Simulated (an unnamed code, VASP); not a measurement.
# LiBr in VASP and in the unnamed code

The input INCAR:

```
ALGO = Normal ; EDIFF = 1E-7
ENCUT = 520 ; GGA = PS
ISIF = 2 ; ISMEAR = 0
LASPH = True ; LCHARG = False
LREAL = False ; LWAVE = False
NBANDS = 18 ; NELM = 80
PREC = Accurate ; SIGMA = 0.05
```

Contents of KPOINTS:

```
k-points
0
Gamma
  6 6 4
```

The input POSCAR:

```
LiBr
1.0
    4.1398709784      0.0000000000      0.0000000000
   -2.0699354892      3.5852334357      0.0000000000
    0.0000000000      0.0000000000      6.6932914900
Li Br
2 2
Direct
    0.6666666667      0.3333333333      0.8768752400
    0.3333333333      0.6666666667      0.3768752400
    0.6666666667      0.3333333333      0.4981227600
    0.3333333333      0.6666666667      0.9981227600
```

Input for the unnamed code:

```yaml
crystal:
  lattice:
    - [4.1398709784, 0.0, 0.0]
    - [-2.0699354892, 3.5852334357, 0.0]
    - [0.0, 0.0, 6.69329149]
  atoms:
    - { symbol: Li, position: [0.6666666667, 0.3333333333, 0.87687524] }
    - { symbol: Li, position: [0.3333333333, 0.6666666667, 0.37687524] }
    - { symbol: Br, position: [0.6666666667, 0.3333333333, 0.49812276] }
    - { symbol: Br, position: [0.3333333333, 0.6666666667, 0.99812276] }
basis:
  ecutwfc: 420
kpoints:
  mp_grid: { grid: [6, 6, 4] }
hamiltonian:
  xc: pbesol
scf:
  occupations: { method: gaussian, width: 0.05 }
output:
  forces: true
  stress: true
  eigenvalues: true
```

The cell comes from a database or a generator and needn't be the stable form of this composition.

Alike in both runs: task single point; functional PBEsol; k mesh 6 × 6 × 4; occupations gaussian, width 0.05 eV; no spin polarisation.

```csv
,VASP,unnamed code
version,VASP 6.6.1,unnamed code
potentials or method,"VASP PAW PBE potentials, release 64 (Li_sv, Br)","scalar-relativistic, plane waves, PAW"
plane-wave cutoff (eV),520,420
valence electrons in the cell,20,20
```

```csv
,VASP,unnamed code,unnamed code less VASP
gap on the k mesh at the Fermi level (eV),4.82,4.82,-0.003
least direct gap on the mesh (eV),4.82,4.82,-0.003
```

 A hybrid or GW would open this gap; PBEsol tends to underestimate it. A k mesh can miss the band edges.
